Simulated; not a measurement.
## BeCo across functionals

```xyz
2
Lattice="2.6060 0.0000 0.0000 0.0000 2.6060 0.0000 0.0000 0.0000 2.6060" Properties=species:S:1:pos:R:3 pbc="T T T"
Be    0.0000    0.0000    0.0000
Co    1.3030    1.3030    1.3030
```

Atoms are numbered in the order listed.

Conventional cell: a = 2.606 Å, b = 2.606 Å, c = 2.606 Å, α = 90.00°, β = 90.00°, γ = 90.00°. Be (atom 1) has 8 Co at 2.26 Å as nearest neighbours. Co (atom 2) is surrounded by 8 Be at 2.26 Å.

The geometry is COD entry 9008806, unchecked; take it as a test cell.

The magnetic state is the one reached from the start moments; no search over orders was made, so it needn't be the ground state.

One fixed cell is solved with several functionals by PAW (frozen-core files), scalar-relativistically. A positive pressure means that the functional wants a larger cell.

The PAW files were made with PBE; their cores are remade for each functional.

The runs use a Γ-centred 14×14×14 k mesh, Fermi–Dirac smearing of 0.05 eV, cutoff 420 eV, spin-polarised from start moments Co2 2 μB.

Cutoffs: PBE 420 eV, LDA 420 eV, PBEsol 420 eV, r²SCAN 500 eV.

(1) One of the runs gave P (GPa) = -7.21, spin moment on Co2 (μB) = 0.59, lowest spin-up level at Γ above −25 eV, from the valence-band top or, without a gap, the Fermi level (eV) = -10.19. Which setting was it?
A. r²SCAN
B. PBEsol
C. PBE
D. LDA

## Answers

(1) A. The full set:
```
setting  P (GPa)  spin moment on Co2 (μB)  lowest spin-up level at Γ above −25 eV, from the valence-band top or, without a gap, the Fermi level (eV)
    PBE    -2.94                     0.41                                                                                                      -9.56
    LDA   -15.57                     0.38                                                                                                      -9.46
 PBEsol    -9.04                     0.41                                                                                                      -9.56
 r²SCAN    -7.21                     0.59                                                                                                     -10.19
```

Cost: 4 timed runs behind this (inputs of 2 atoms) needed 9.7 to 27 s of wall time each, on one thread (processor not recorded). The program was a development build.
